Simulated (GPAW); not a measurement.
Runs of GPAW 26.7.0 on CdSe. The structure is cubic, space group F-43m (No. 216). The conventional cell has a = 6.141 Å, b = 6.141 Å, c = 6.141 Å, α = 90.00°, β = 90.00°, γ = 90.00°. Around Cd (site symmetry -43m) lie 4 Se at 2.66 Å. Se (site symmetry -43m) has 4 Cd at 2.66 Å as nearest neighbours. Measurements of this composition are mostly on another form, of space group No. 186.

| task | level | potentials or basis | cell | k mesh | cutoff (eV) | smearing | optimizer | fmax | max steps | target pressure | convergence | gap on the mesh (eV) | pressure (GPa) |
| --- | --- | --- | --- | --- | --- | --- | --- | --- | --- | --- | --- | --- | --- |
| relaxation of cell and atoms | PBEsol | PAW data sets generated in the run's folder for this functional, pw | relaxed to 20 GPa | 8 × 8 × 8 | 600 | fermi-dirac 0.05 eV | BFGS | 0.02 eV/Å | 60 | 20 GPa | density=1e-05 forces=0.0001 | (a) | 20.0 |
| relaxation of cell and atoms | PBEsol | PAW data sets generated in the run's folder for this functional, pw | relaxed | 8 × 8 × 8 | 600 | fermi-dirac 0.05 eV | BFGS | 0.02 eV/Å | 60 | - | density=1e-05 forces=0.0001 | 0.49 | 0.1 |
| relaxation of cell and atoms | PBEsol | PAW data sets generated in the run's folder for this functional, pw | relaxed to 30 GPa | 8 × 8 × 8 | 600 | fermi-dirac 0.05 eV | BFGS | 0.02 eV/Å | 60 | 30 GPa | density=1e-05 forces=0.0001 | 0.97 | 29.9 |
| electron localisation function | RPBE | the program's PAW data sets (release 1.2.1) made for this functional, pw | as given | 5 × 5 × 5 | 510 | fermi-dirac 0.01 eV | - | - | - | - | - | 0.72 | (b) |
| relaxation of cell and atoms | PBEsol | PAW data sets generated in the run's folder for this functional, pw | relaxed to 10 GPa | 8 × 8 × 8 | 600 | fermi-dirac 0.05 eV | BFGS | 0.02 eV/Å | 60 | 10 GPa | density=1e-05 forces=0.0001 | 0.74 | 10.0 |
| relaxation of cell and atoms | PBEsol | PAW data sets generated in the run's folder for this functional, pw | relaxed to 2 GPa | 8 × 8 × 8 | 600 | fermi-dirac 0.05 eV | BFGS | 0.02 eV/Å | 60 | 2 GPa | density=1e-05 forces=0.0001 | 0.55 | 2.0 |
| relaxation of cell and atoms | PBEsol | PAW data sets generated in the run's folder for this functional, pw | relaxed to 5 GPa | 8 × 8 × 8 | 600 | fermi-dirac 0.05 eV | BFGS | 0.02 eV/Å | 60 | 5 GPa | density=1e-05 forces=0.0001 | 0.63 | 4.9 |

Alike in all rows: no spin polarisation.

Task: Estimate the missing entries.

Result: (a) 0.88; (b) 2.8.

Caveats: the real-space grid changes only in steps as the cell moves (some runs); the cutoff is short for stress and forces, so pressures can be off by a GPa or more (some runs).

A k mesh can miss the band edges, and the runs leave out spin-orbit coupling on Cd, Se.

Runs at the PBE level aren't shown here.

Timing: 7 timed runs behind this (inputs of 2 atoms) took 5.1 s to 2 min of wall time each (median 89 s), on one thread of Intel Xeon Platinum 8375C (Ice Lake) or Intel Xeon Platinum 8581C (Emerald Rapids). The hosts were shared, so the times are rough.
